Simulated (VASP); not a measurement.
# Si in VASP: further runs

The runs below take Si through single point, with PBE.

Everything below comes from runs of VASP 6.6.1. Logs are shortened: lines on timing, memory, paths and dates and some standing lists are left out, and cuts for length are marked.

**1. The cell of the first run**

The cell holds a slab with vacuum, 2 atoms: a = 2.967 Å, b = 2.967 Å, c = 10.950 Å, α = 90.00°, β = 90.00°, γ = 120.00°.

The slab is cut from a database's or a generator's crystal, which needn't be the stable form of the element.

**2. Single point, PBE (C replaced by Si, lengths x 1.276, strained and moved within the space group)**

File INCAR:

```
SYSTEM = Si
PREC = Accurate ; ENCUT = 520
EDIFF = 1E-7 ; ISMEAR = 0
SIGMA = 0.1 ; LREAL = .FALSE.
LASPH = .TRUE. ; NELM = 100
ALGO = Fast ; ISIF = 2
LWAVE = .FALSE. ; LCHARG = .FALSE.
GGA = PE ; NBANDS = 11
```

File KPOINTS:

```
Automatic mesh
0
G
  9 9 2
  0 0 0
```

File POSCAR:

```
Si
1.0
    2.9670716540      0.0000000000      0.0000000000
   -1.4835358270      2.5695594273      0.0000000000
    0.0000000000      0.0000000000     10.9495611547
Si
2
Direct
    0.3333333300      0.6666666700      0.0000000000
    0.6666666700      0.3333333300      0.0000000000
```

Potentials or basis: VASP PAW PBE potentials, release 64 (Si).

Started as:

```console
> cat potpaw_PBE.64/Si/POTCAR > POTCAR
> mpirun -np 1 vasp_std > vasp.out
```

OUTCAR:

```text
SYSTEM = Si
   PREC = Accurate
   ENCUT = 520
   EDIFF = 1E-7
   ISMEAR = 0
   LREAL = .FALSE.
   LASPH = .TRUE.
   NELM = 100
   ISIF = 2
   GGA = PE

 ion  position               nearest neighbor table
   1  0.333  0.667  0.000-   2 1.71   2 1.71   2 1.71
   2  0.667  0.333  0.000-   1 1.71   1 1.71   1 1.71

  LATTYP: Found a hexagonal cell.
 ALAT       =     2.9670716540
 C/A-ratio  =     3.6903595301

  Lattice vectors:

 A1 = (   2.9670716540,   0.0000000000,   0.0000000000)
 A2 = (  -1.4835358270,   2.5695594273,   0.0000000000)
 A3 = (   0.0000000000,   0.0000000000,  10.9495611547)

Analysis of symmetry for initial positions (statically):
=====================================================================
 Subroutine PRICEL returns:
 Original cell was already a primitive cell.

 Routine SETGRP: Setting up the symmetry group for a
 hexagonal supercell.

 Subroutine GETGRP returns: Found 24 space group operations
 (whereof 24 operations were pure point group operations)
 out of a pool of 24 trial point group operations.

The static configuration has the point symmetry D_6h.

Analysis of symmetry for dynamics (positions and initial velocities):
=====================================================================
 Subroutine PRICEL returns:
 Original cell was already a primitive cell.

 Routine SETGRP: Setting up the symmetry group for a
 hexagonal supercell.

 Subroutine GETGRP returns: Found 24 space group operations
 (whereof 24 operations were pure point group operations)
 out of a pool of 24 trial point group operations.

The dynamic configuration has the point symmetry D_6h.

 Subroutine INISYM returns: Found 24 space group operations
 (whereof 24 operations are pure point group operations),
 and found     1 'primitive' translations

----------------------------------------------------------------------------------------

                                     Primitive cell

  volume of cell :      83.4802

  direct lattice vectors                    reciprocal lattice vectors
     2.967071654  0.000000000  0.000000000     0.337032642  0.194585887  0.000000000
    -1.483535827  2.569559427  0.000000000     0.000000000  0.389171774  0.000000000
     0.000000000  0.000000000 10.949561155     0.000000000  0.000000000  0.091327861

  length of vectors
     2.967071654  2.967071654 10.949561155     0.389171774  0.389171774  0.091327861

  position of ions in fractional coordinates (direct lattice)
     0.333333330  0.666666670  0.000000000
     0.666666670  0.333333330  0.000000000

  ion indices of the primitive-cell ions
   primitive index   ion index
                 1           1
                 2           2

----------------------------------------------------------------------------------------

 KPOINTS: Automatic mesh

Automatic generation of k-mesh.
 Grid dimensions read from file:
 generate k-points for:    9    9    2

 Generating k-lattice:

  Cartesian coordinates                     Fractional coordinates (reciprocal lattice)
     0.037448071  0.021620654  0.000000000     0.111111111  0.000000000  0.000000000
     0.000000000  0.043241308  0.000000000     0.000000000  0.111111111  0.000000000
     0.000000000  0.000000000  0.045663931     0.000000000  0.000000000  0.500000000

  Length of vectors
     0.043241308  0.043241308  0.045663931

  Shift w.r.t. Gamma in fractional coordinates (k-lattice)
     0.000000000  0.000000000  0.000000000

 Subroutine IBZKPT returns following result:
 ===========================================

 Found     24 irreducible k-points:

 Following reciprocal coordinates:
            Coordinates               Weight
  0.000000  0.000000  0.000000      1.000000
  0.111111  0.000000  0.000000      6.000000
  0.222222 -0.000000  0.000000      6.000000
  0.333333  0.000000  0.000000      6.000000
  0.444444 -0.000000  0.000000      6.000000
  0.111111  0.111111  0.000000      6.000000
[... 16 lines left out ...]
  0.333333  0.222222  0.500000     12.000000
  0.333333  0.333333  0.500000      2.000000
   k-points           NKPTS =     24   k-points in BZ     NKDIM =     24   number of bands    NBANDS=     11
   number of dos      NEDOS =    301   number of ions     NIONS =      2
   total plane-waves  NPLWV =  48384
   dimension x,y,z NGX =    24 NGY =   24 NGZ =   84
   dimension x,y,z NGXF=    48 NGYF=   48 NGZF=  168
   ions per type =               2
   NGX,Y,Z   is equivalent  to a cutoff of  13.45, 13.45, 12.75 a.u.
   NGXF,Y,Z  is equivalent  to a cutoff of  26.89, 26.89, 25.51 a.u.
 SYSTEM =  Si
   PREC   = accura    normal or accurate (medium, high low for compatibility)
   ISTART =      0    job   : 0-new  1-cont  2-samecut
   ICHARG =      2    charge: 1-file 2-atom 10-const
   ISPIN  =      1    spin polarized calculation?
   LNONCOLLINEAR =      F non collinear calculations
   LSORBIT =      F    spin-orbit coupling
   LASPH  =      T    aspherical Exc in radial PAW
   ENCUT  =  520.0 eV  38.22 Ry    6.18 a.u.   5.52  5.52 20.36*2*pi/ulx,y,z
   NELM   =    100;   NELMIN=  2; NELMDL= -5     # of ELM steps
   EDIFF  = 0.1E-06   stopping-criterion for ELM
   LREAL  =      F    real-space projection
   EDIFFG = 0.1E-05   stopping-criterion for IOM
   NSW    =      0    number of steps for IOM
   IBRION =     -1    ionic relax: 0-MD 1-quasi-New 2-CG
   NFREE  =      0    steps in history (QN), initial steepest desc. (CG)
   ISIF   =      2    stress and relaxation
   ISYM   =      2    0-nonsym 1-usesym 2-fastsym
   POTIM  = 0.5000    time-step for ionic-motion
   TEBEG  =    0.0;   TEEND  =   0.0 temperature during run
   PSTRESS=    0.0 pullay stress
   NELECT =       8.0000    total number of electrons
   NUPDOWN=      -1.0000    fix difference up-down
   EMIN   =  10.00;   EMAX   =-10.00  energy-range for DOS
   EFERMI =   0.00;   METHOD = LEGACY
   ISMEAR =     0;   SIGMA  =   0.10  broadening in eV -4-tet -1-fermi 0-gaus
   EFERMI_NEDOS =   21; number of points for ismear=-14 and -15
   IALGO  =     68    algorithm
   IMIX   =      4    mixing-type and parameters
     AMIX     =   0.40;   BMIX     =  1.00
     AMIX_MAG =   1.60;   BMIX_MAG =  1.00
  volume/ion in A,a.u.               =      41.74       281.68
  Fermi-wavevector in a.u.,A,eV,Ry     =   0.749164  1.415715  7.636229  0.561247
  Thomas-Fermi vector in A             =   1.845621
   LORBIT       =      0    0 simple, 1 ext, 2 COOP (PROOUT), +10 PAW based schemes
   GGA     = PE    functional components
   LHFCALC =     F    Hartree Fock is set to
   AEXX    =    0.0000 exact exchange contribution
   IVDW    =     0    specifies the selected vdW correction
   LEPSILON=     F    determine dielectric tensor
   LRPA    =     F    only Hartree local field effects (RPA)
 non-spin polarized calculation
 RMM-DIIS sequential band-by-band and
 Gauss-broadening in eV      SIGMA  =   0.10
  energy-cutoff  :      520.00
  volume of cell :       83.48
 maximum number of plane-waves:      2283
 NGX is ok and might be reduce to    24
   NGX = 11   NGY = 11   NGZ = 41

 number of electron       8.0000000 magnetization

 Free energy of the ion-electron system (eV)
  ---------------------------------------------------
  ext. energy  EPLUGINS =         0.00000000
  ---------------------------------------------------
  free energy    TOTEN  =         2.95739485 eV

  energy without entropy =        2.96205734  energy(sigma->0) =        2.95972610

 E-fermi :   0.4252     XC(G=0):  -4.3682

 val. band max:        0.3720630662   @ k =   0.3333   0.3333   0.0000
 cond. band min:       0.4974749381   @ k =   0.4444   0.1111   0.5000
 fundamental gap:      0.1254118719
 Fermi energy:         0.4252137183

 k-point     1 :       0.0000    0.0000    0.0000
  band No.  band energies     occupation
      1     -14.7118      2.00000
      2      -5.4968      2.00000
      3       0.8426      0.00000
      4       0.8426      0.00000
      5       2.1829      0.00000
      6       4.3820      0.00000
      7       4.3820      0.00000
      8       4.6629      0.00000
      9       4.9527      0.00000
     10       9.4466      0.00000
     11      11.8491      0.00000

 k-point     2 :       0.1111    0.0000    0.0000
  band No.  band energies     occupation
      1     -14.4486      2.00000
      2      -5.2515      2.00000
      3      -0.4559      2.00000
      4       0.2275      1.99483
      5       2.4338      0.00000
      6       4.2432      0.00000
      7       4.9371      0.00000
      8       5.2839      0.00000
      9       5.4260      0.00000
     10       9.6135      0.00000
     11      11.1687      0.00000

 k-point     3 :       0.2222   -0.0000    0.0000
  band No.  band energies     occupation
      1     -13.6654      2.00000
      2      -4.5189      2.00000
      3      -3.0508      2.00000
      4      -0.7331      2.00000
      5       3.0743      0.00000
      6       3.8874      0.00000
      7       5.7464      0.00000
      8       6.1235      0.00000
      9       6.4460      0.00000
     10       7.6599      0.00000
     11      10.0102      0.00000

 k-point     4 :       0.3333    0.0000    0.0000
  band No.  band energies     occupation
      1     -12.3832      2.00000
      2      -5.8037      2.00000
      3      -3.3162      2.00000
      4      -1.4584      2.00000
      5       2.9451      0.00000
      6       3.4492      0.00000
      7       4.7699      0.00000
      8       7.1383      0.00000
      9       7.4926      0.00000
     10       9.0949      0.00000
     11      10.4303      0.00000
[... 239 lines left out ...]
 k-point    22 :       0.2222    0.2222    0.5000
  band No.  band energies     occupation
      1     -11.6262      2.00000
      2      -5.5249      2.00000
      3      -4.6776      2.00000
      4      -2.6036      2.00000
      5       3.2732      0.00000
      6       5.3919      0.00000
      7       5.6595      0.00000
      8       6.2752      0.00000
      9       7.2663      0.00000
     10       9.1370      0.00000
     11      10.1167      0.00000

 k-point    23 :       0.3333    0.2222    0.5000
  band No.  band energies     occupation
      1      -9.9308      2.00000
      2      -7.6655      2.00000
      3      -5.4366      2.00000
      4      -1.0573      2.00000
      5       1.3433      0.00000
      6       4.6399      0.00000
      7       6.4658      0.00000
      8       7.4113      0.00000
      9       9.1979      0.00000
     10       9.4930      0.00000
     11      11.5625      0.00000

 k-point    24 :       0.3333    0.3333    0.5000
  band No.  band energies     occupation
      1      -8.3053      2.00000
      2      -8.3053      2.00000
      3      -7.0228      2.00000
      4       0.3721      1.54784
      5       0.3721      1.54784
      6       3.4811      0.00000
      7       7.7356      0.00000
      8       8.9133      0.00000
      9       8.9133      0.00000
     10      10.6315      0.00000
     11      13.0791      0.00000

------------------------ aborting loop because EDIFF is reached ----------------------------------------

  FORCE on cell =-STRESS in cart. coord.  units (eV):
  Direction    XX          YY          ZZ          XY          YZ          ZX
  --------------------------------------------------------------------------------------
  -------------------------------------------------------------------------------------
  Total       55.7771892     55.7771892     -0.0050731      0.0000000     -0.0000000      0.0000000
  in kB     1070.4929039   1070.4929040     -0.0973641      0.0000000     -0.0000000      0.0000000
  external PRESSURE =     713.6294812 kB  Pullay stress =       0.0000000 kB

 VOLUME and BASIS-vectors are now :
 -----------------------------------------------------------------------------
  energy-cutoff  :      520.00
  volume of cell :       83.48
      direct lattice vectors                 reciprocal lattice vectors
     2.967071654  0.000000000  0.000000000     0.337032642  0.194585887  0.000000000
    -1.483535827  2.569559427  0.000000000     0.000000000  0.389171774  0.000000000
     0.000000000  0.000000000 10.949561155     0.000000000  0.000000000  0.091327861

 POSITION                                       TOTAL-FORCE (eV/Angst)
 -----------------------------------------------------------------------------------
     -0.00000      1.71304      0.00000         0.000000     -0.000000      0.000000
      1.48354      0.85652      0.00000         0.000000      0.000000      0.000000
 -----------------------------------------------------------------------------------
    total drift:                               -0.000000      0.000000      0.000000

  FREE ENERGIE OF THE ION-ELECTRON SYSTEM (eV)
  ---------------------------------------------------
  free  energy   TOTEN  =         2.9573948543 eV

  energy  without entropy=        2.9620573397  energy(sigma->0) =        2.95972610
```

Run time: 13 s. Hardware: 1 thread of Intel Xeon 6975P-C (Granite Rapids), shared host; peak memory 0.19 GiB.

Results:

```yaml
Free_energy: 2.9574 eV
Band_gap_on_the_k_mesh: none (metal or under the smearing width)
```

Caveat: the cell as given lies far from equilibrium.

(Continued in part 2 of 2.)
